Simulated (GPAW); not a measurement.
MgB2:

```
CELL_PARAMETERS angstrom
3.08500 0.00000 0.00000
-1.54250 2.67169 0.00000
0.00000 0.00000 3.52300
ATOMIC_POSITIONS crystal
Mg 0.00000 0.00000 0.00000
B 0.66667 0.33333 0.50000
B 0.33333 0.66667 0.50000
```

```yaml
Program: GPAW 26.7.0
Task: relaxation of cell and atoms
Functional: revPBE
Dispersion: D4
Potentials_or_basis: the program's PAW data sets (release 1.2.1) made for this functional
Cutoff: 800 eV
Basis: pw
k_mesh: 10 × 10 × 8
Occupations: fermi-dirac, width 0.05 eV
Spin: no spin polarisation
```

At the start: pressure -6.4 GPa; volume 9.68 Å³/atom.

Problem. How do energy, volume and symmetry change on relaxing?

Solution. Over 6 steps the energy falls by 9.9 meV/atom and the volume is 9.23 Å³/atom (-4.6 %); space group P6/mmm (No. 191, to 0.05 Å).

The path:
```csv
step,energy change (eV),largest force (eV/Å),pressure (GPa),volume (Å³)
1,0.0000,0.0000,-6.43,29.04
2,-0.0060,0.0000,-5.69,28.88
3,-0.0263,0.0000,0.49,27.68
4,-0.0268,0.0000,0.27,27.71
5,-0.0295,0.0000,-0.50,27.77
6,-0.0298,0.0000,-0.25,27.70
```

Final structure:
```xyz
3
Lattice="3.0559 0.0000 0.0000 -1.5279 2.6465 0.0000 0.0000 0.0000 3.4251" Properties=species:S:1:pos:R:3 pbc="T T T"
Mg    0.0000    0.0000    0.0000
B     1.5279    0.8822    1.7125
B     0.0000    1.7643    1.7125
```

Caveat: the real-space grid changes only in steps as the cell moves; pairwise dispersion overbinds metals, which lowers pressure and volume.

Timing: the revPBE+D4 cell relaxation behind this (3 atoms in its input) needed 4.3 min (wall time) on one thread of Intel Xeon at 2.7 GHz. The host was shared with other jobs, which can slow a run.
